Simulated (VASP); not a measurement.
Wanted: the native input for a VASP 6.6.1 run.

* Task: single point
* Functional: PBE
* Potentials or basis: VASP PAW PBE potentials, release 64 (Ti_sv, Be)
* Cutoff: 520 eV
* k mesh: 6 × 6 × 6
* Occupations: gaussian, width 0.1 eV
* Spin: no spin polarisation
* Dipole correction: no
* Further INCAR settings: ALGO = Fast; EDIFF = 1e-06; NBANDS = 30

The structure of TiBe12 lies in POSCAR:

```
TiBe12
1.0
   -3.6622530000      3.6622530000      2.0818390000
    3.6622530000     -3.6622530000      2.0818390000
    3.6622530000      3.6622530000     -2.0818390000
Ti Be
1 12
Direct
    0.0000000000      0.0000000000      0.0000000000
    0.0000000000      0.0000000000      0.5000000000
    0.5000000000      0.5000000000      0.5000000000
    0.0000000000      0.5000000000      0.0000000000
    0.5000000000      0.0000000000      0.0000000000
    0.3507830000      0.0000000000      0.3507830000
    0.6492170000      0.0000000000      0.6492170000
    0.0000000000      0.6492170000      0.6492170000
    0.0000000000      0.3507830000      0.3507830000
    0.2829340000      0.5000000000      0.7829340000
    0.7170660000      0.5000000000      0.2170660000
    0.5000000000      0.7170660000      0.2170660000
    0.5000000000      0.2829340000      0.7829340000
```

The cell comes from a database or a generator and needn't be the stable form of this composition.

The input as run:

INCAR

```
SYSTEM = TiBe12
PREC = Accurate
ENCUT = 520
EDIFF = 1E-6
ISMEAR = 0
SIGMA = 0.1
LREAL = .False.
LASPH = .True.
NELM = 100
ALGO = Fast
ISIF = 2
LWAVE = .False.
LCHARG = .False.
GGA = PE
NBANDS = 30
```

KPOINTS

```
regular mesh
0
Gamma
  6 6 6
  0 0 0
```

Potentials or basis: VASP PAW PBE potentials, release 64 (Ti_sv, Be).

Run with:

```sh
$ cat potpaw_PBE.64/Ti_sv/POTCAR potpaw_PBE.64/Be/POTCAR > POTCAR
$ mpirun -np 1 vasp_std > vasp.out
```

It gave:

| Item | Value |
| --- | --- |
| Pressure | -0.3 GPa |
| Largest force | 0.039 eV/Å |
| Band gap on the k mesh | none (metal or under the smearing width) |

It took 7.6 min on 1 thread of Intel(R) Xeon(R) Platinum 8559C (Emerald Rapids) (shared host), peak memory 0.3 GiB.
